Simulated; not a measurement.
Set up this calculation, as the native input.

* Task: single point
* Functional: PBEsol
* Potentials or basis: all-electron LAPW, scalar-relativistic
* Cutoff: 284 eV (chosen from the basis error)
* Basis error allowed: 0.001 eV/atom
* k mesh: 11 × 11 × 11
* Occupations: fermi-dirac, width 0.05 eV
* Spin: collinear spin, ferromagnetic start
* Starting moments: [0.0, 2.0] μB

CoPd:

```
Pd Co
1.0
     1.34593    0.77707    4.29392
    -1.34593    0.77707    4.29392
     0.00000   -1.55415    4.29392
Pd Co
1 1
Cartesian
  -0.0210 -0.0392 6.4278
  -0.0276 -0.0229 -0.0307
```

The cell comes from a database or a generator and needn't be the stable form of this composition.

The cell isn't the ideal one: atoms moved at random, drawn with an rms of 0.05 Å.

One way to write it, as run:

input.yaml

```yaml
crystal:
  lattice:
    - [1.3459330638, 0.7770748167, 4.2939193827]
    - [-1.3459330638, 0.7770748167, 4.2939193827]
    - [0.0, -1.5541496334, 4.2939193827]
  atoms:
    - { symbol: Pd, position: [0.482792, 0.498359, 0.515809] }
    - { symbol: Co, position: [-0.017522, 0.002953, 0.007425], spin: 2.0 }
kpoints:
  mp_grid: { grid: [11, 11, 11] }
scf:
  occupations: { method: fermi_dirac, width: 0.05 }
hamiltonian:
  xc: pbesol
  pseudopotentials: { kind: all_electron, lapw: { basis_error: 0.001 } }
magnetization:
  spin_polarized: true
output:
  forces: true
  stress: true
  eigenvalues: true
  populations: true
```

Potentials or basis: all-electron LAPW, scalar-relativistic.

Launch:

```sh
$ dft run input.yaml --threads 2 --pin off --max-ram 6144MiB --backend cpu --events-out ev --progress --plain --runs-dir out
```

It gave:

The pressure is -10.1 GPa and the largest force is 0.121 eV/Å. The band gap on the k mesh is none (metal or under the smearing width). The net moment is 2.19 μB per cell and the absolute moment is 2.39 μB per cell. The site moments are Pd +0.29; Co +1.97 μB.

Run time: 17 min on 2 threads of Intel(R) Xeon(R) Processor @ 2.50GHz (Skylake/Cascade Lake) (shared host), peak memory 2.8 GiB.
